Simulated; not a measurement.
BiF3: pressure against volume per atom

All results are calculated. Periodic Kohn-Sham DFT of a crystal at fixed atoms; pressure and stress are positive in compression; the energy is the free energy less that of spherical unpolarised free atoms; site moments are those in the method's own spheres, positive along +z.

Cell of the first row (space group Fm-3m, No. 225):
```
BiF3
1.0
      0.0000     2.8336     2.8336
      2.8336     0.0000     2.8336
      2.8336     2.8336     0.0000
Bi F
1 3
Direct
  0.00000 0.00000 0.00000
  0.50000 0.50000 0.50000
  0.25000 0.25000 0.25000
  0.75000 0.75000 0.75000
```

Settings of every row: method all-electron PAW; functional LDA; relativity scalar; k mesh 8x8x8; filling fermi-dirac; smearing width 0.01 eV; nucleus gaussian.

Atom start moment: 0 on all atoms.

Limits: no spin-orbit coupling on heavy atoms.

| row | volume per atom (Å³) | pressure (GPa) |
| --- | --- | --- |
| 1 | 11.376 | -3.474 |
| 2 | 11.618 | -6.39 |
| 3 | 11.86 | ? |
| 4 | 11.981 | -10.136 |
| 5 | 12.102 | -11.238 |
| 6 | 12.223 | -12.271 |
| 7 | 12.344 | -13.241 |
| 8 | 12.586 | -15.005 |
| 9 | 12.828 | -16.557 |

Question: what pressure should row 3 give?

Worked fit of pressure. Take u = (V_r/V)^(2/3) − 1 with V_r = 12.163 Å³ an atom, which is twice the finite (Eulerian) strain; such expansions in the strain, on which the Birch-Murnaghan equation of state is built, carry the rest volume and the bulk modulus. The shown rows have u = 0.0456, 0.03103, 0.0101, 0.00336, -0.00328, -0.0098, -0.02253, -0.03487. Least squares give pressure = −11.7664 + 155.777 × u + 546.67 × u² + 551 × u³ GPa; a parabola predicts inner rows, each left out in turn, worse (root mean square 0.0086 against 0.00086 GPa). The rows lie off it by 0.000, 0.000, 0.001, -0.001, 0.000, 0.000, 0.000, 0.000. The withheld row has u = 0.01696, so the fit gives −11.7664 + 155.777 × (0.01696) + 546.67 × (0.01696)² + 551 × (0.01696)³ = -8.964 GPa.

The calculation gave -8.964 GPa. The fit meets it to the printed digit.

Time and hardware: 9 timed runs behind this (inputs of 4 atoms) needed 7.4 to 22 s of wall time each (median 9.2 s), on one thread of Arm Neoverse V1 or Arm Neoverse V2. Launch command: `dft run input.yaml --threads 1 --pin off --max-ram 4096MiB --backend cpu --events-out ev --progress --plain --runs-dir out`. The hosts were shared, and the program was a development build.
